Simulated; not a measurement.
Method: DFT PBE, scalar-relativistic, plane waves, PAW. Cutoff 420 eV, Γ-centred meshes of about 0.25 Å⁻¹ or finer for metals and 0.3 Å⁻¹ for insulators (2π included), Gaussian smearing. No spin polarisation.

All energies are static (0 K, no zero-point motion).

Compare these two cells of SrPd5, each relaxed at this level.

A.

```yaml
crystal:
  lattice:
    - [5.45970, 0.00000, 0.00000]
    - [-2.72985, 4.72824, 0.00000]
    - [0.00000, 0.00000, 4.43393]
  atoms:
    - { symbol: Sr, position: [0.00000, 0.00000, 0.00000] }
    - { symbol: Pd, position: [0.66667, 0.33333, 0.00000] }
    - { symbol: Pd, position: [0.50000, 0.00000, 0.50000] }
    - { symbol: Pd, position: [0.50000, 0.50000, 0.50000] }
    - { symbol: Pd, position: [0.00000, 0.50000, 0.50000] }
    - { symbol: Pd, position: [0.33333, 0.66667, 0.00000] }
```

B.

```yaml
crystal:
  lattice:
    - [0.00000, 3.81422, 3.81422]
    - [3.81422, 0.00000, 3.81422]
    - [3.81422, 3.81422, 0.00000]
  atoms:
    - { symbol: Sr, position: [0.25000, 0.25000, 0.25000] }
    - { symbol: Pd, position: [0.87437, 0.87437, 0.87437] }
    - { symbol: Pd, position: [0.87437, 0.87437, 0.37690] }
    - { symbol: Pd, position: [0.87437, 0.37690, 0.87437] }
    - { symbol: Pd, position: [0.37690, 0.87437, 0.87437] }
    - { symbol: Pd, position: [0.50000, 0.50000, 0.50000] }
```

Task: Which would you expect to be lower, and how large is the difference?

Result: A is lower, by 106 meV/atom. A has the CaCu5 type, space group P6/mmm (No. 191), 19.1 Å³/atom and no gap on its mesh; B has space group F-43m (No. 216), 18.5 Å³/atom and no gap. Counting all near atoms (those within 1.25 times the shortest distance at each site; a plus sign parts nearer from farther groups; a slash parts the counts of unlike sites), A has Sr 6+12, Pd 8/6+6 and B has Sr 16, Pd 6+6/16. The lower one is the more open, so pressure narrows the difference. In A, Sr is surrounded by 6 Pd at 3.15 Å and 12 Pd at 3.52 Å; Pd on a site of symmetry -6m2 has 6 Pd at 2.72 Å, 3 Sr at 3.15 Å and 3 Pd at 3.15 Å; Pd on a site of symmetry mmm is surrounded by 8 Pd at 2.72–2.73 Å and 4 Sr at 3.52 Å. In B, around Sr lie 16 Pd at 3.16–3.30 Å; Pd on a site of symmetry 3m is surrounded by 6 Pd at 2.68–2.71 Å, 3 Pd at 3.16 Å and 3 Sr at 3.16 Å; around Pd on a site of symmetry -43m lie 12 Pd at 3.16 Å and 4 Sr at 3.30 Å. Both come from trial cells of a structure search. A has the structure into which a cell as deposited in COD relaxes.

Trial moments fell under 0.15 μB along the way in P6/mmm and F-43m; another start might hold them. With atoms moved at random, A came back. B had no clear such test and can be a saddle point.

Wall times, where recorded: PBE single point (2 runs, 6 atoms), 34 to 65 s each on one thread; PBE cell relaxation (4 runs, 6 atoms), 1.7 to 2.3 min each on one thread; PBE phonon run, 24 min on 3 threads. They ran on Intel Xeon at 2.5 GHz (Skylake/Cascade Lake). Launch command of the longest: `dft run input.yaml --threads 3 --pin off --max-ram 7680MiB --backend cpu --events-out ev --progress --plain --runs-dir out`. The times give a sense of scale, and aren't a controlled comparison. The hosts were shared with other jobs. The program was a development build.
